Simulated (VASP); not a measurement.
Set up this calculation in VASP 6.6.1, as the native input.

```
Task                   : electron localisation function
Functional             : PBEsol
Potentials or basis    : VASP PAW PBE potentials, release 64 (W_sv, O)
Cutoff                 : 520 eV
k mesh                 : 3 × 3 × 5
Occupations            : gaussian, width 0.02 eV
Spin                   : no spin polarisation
Further INCAR settings : ALGO = Normal; EDIFF = 1e-07
```

The structure of WO3 lies in POSCAR:

```
WO3
1.0
    7.2980000000      0.0000000000      0.0000000000
   -3.6490000000      6.3202533968      0.0000000000
    0.0000000000      0.0000000000      3.8990000000
W O
3 9
Direct
    0.0000000000      0.5000000000      0.0000000000
    0.5000000000      0.5000000000      0.0000000000
    0.5000000000      0.0000000000      0.0000000000
    0.4240000000      0.2120000000      0.0000000000
    0.2120000000      0.7880000000      0.0000000000
    0.7880000000      0.5760000000      0.0000000000
    0.5760000000      0.7880000000      0.0000000000
    0.7880000000      0.2120000000      0.0000000000
    0.2120000000      0.4240000000      0.0000000000
    0.0000000000      0.5000000000      0.5000000000
    0.5000000000      0.5000000000      0.5000000000
    0.5000000000      0.0000000000      0.5000000000
```

These files were run (other wordings do the same):

INCAR

```
PREC = Accurate ; ENCUT = 520
EDIFF = 1E-7 ; ISMEAR = 0
SIGMA = 0.02 ; LREAL = False
LASPH = True ; NELM = 100
ALGO = Normal ; ISIF = 2
LWAVE = False ; LCHARG = True
GGA = PS ; LELF = True
```

KPOINTS

```
regular mesh
0
Gamma
  3 3 5
```

Potentials or basis: VASP PAW PBE potentials, release 64 (W_sv, O).

Command:

```bash
$ cat potpaw_PBE.64/W_sv/POTCAR potpaw_PBE.64/O/POTCAR > POTCAR
$ mpirun -np 1 vasp_std > vasp.out
```

It gave:

The pressure is 0.2 GPa, the largest force is 0.052 eV/Å and the band gap on the k mesh is 0.62 eV, indirect (least direct gap 1.43 eV).

Caveat: the PAW data sets were made with another functional, which shifts forces and pressure a little; spin-orbit coupling is left out, which moves the levels of the heavy elements; an odd mesh through Γ misses points on the zone boundary, where band edges often lie.

It took 64 s on 1 thread of Intel(R) Xeon(R) 6975P-C (Granite Rapids), on a shared host, peak memory 0.31 GiB.
